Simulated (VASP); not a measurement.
ScCuO2: single point with PBE

The system is ScCuO2.

```
CELL_PARAMETERS angstrom
3.24433 0.00000 0.00000
-1.62217 2.80967 0.00000
0.00000 0.00000 11.42695
ATOMIC_POSITIONS crystal
Cu 0.33333 0.66667 0.25000
Cu 0.66667 0.33333 0.75000
Sc 0.00000 0.00000 0.00000
Sc 0.00000 0.00000 0.50000
O 0.33333 0.66667 0.08908
O 0.66667 0.33333 0.58908
O 0.33333 0.66667 0.41092
O 0.66667 0.33333 0.91092
```

- Program: VASP 6.6.1
- Task: single point
- Functional: PBE
- Potentials or basis: VASP PAW PBE potentials, release 64 (Cu, Sc_sv, O)
- Cutoff: 520 eV
- k mesh: 9 × 9 × 3
- Occupations: gaussian, width 0.2492 eV
- Spin: no spin polarisation

| Property | Result |
| --- | --- |
| Pressure | 0.9 GPa |
| Largest force | 0.010 eV/Å |
| Band gap on the k mesh | 2.44 eV, indirect (least direct gap 2.51 eV) |

Forces on the atoms (eV/Å):
```
Cu   0.000  0.000  0.000
Cu   0.000  0.000  0.000
Sc   0.000  0.000  0.000
Sc   0.000  0.000  0.000
O    0.000  0.000 -0.010
O    0.000  0.000 -0.010
O    0.000  0.000  0.010
O    0.000  0.000  0.010
```

Stress tensor (GPa, compression positive):
```
0.68 0.00 0.00
0.00 0.68 0.00
0.00 0.00 1.44
```

Levels at points of the mesh, in eV from the valence-band top:
```csv
k point,band 30,band 31,band 32,band 33,band 34,band 35,band 36,band 37,band 38,band 39
"(0.00, 0.00, 0.00)",-1.22,-0.85,-0.85,-0.21,-0.21,2.52,3.39,3.39,3.41,3.41
```

It took 3.1 min on 1 thread of Intel(R) Xeon(R) Platinum 8375C CPU @ 2.90GHz (Ice Lake) (shared host), peak memory 0.28 GiB.

Caveat: an odd mesh through Γ misses points on the zone boundary, where band edges often lie; the cell was measured hot, at 723 K. PBE gaps usually lie below the measured ones, often by a third to a half.
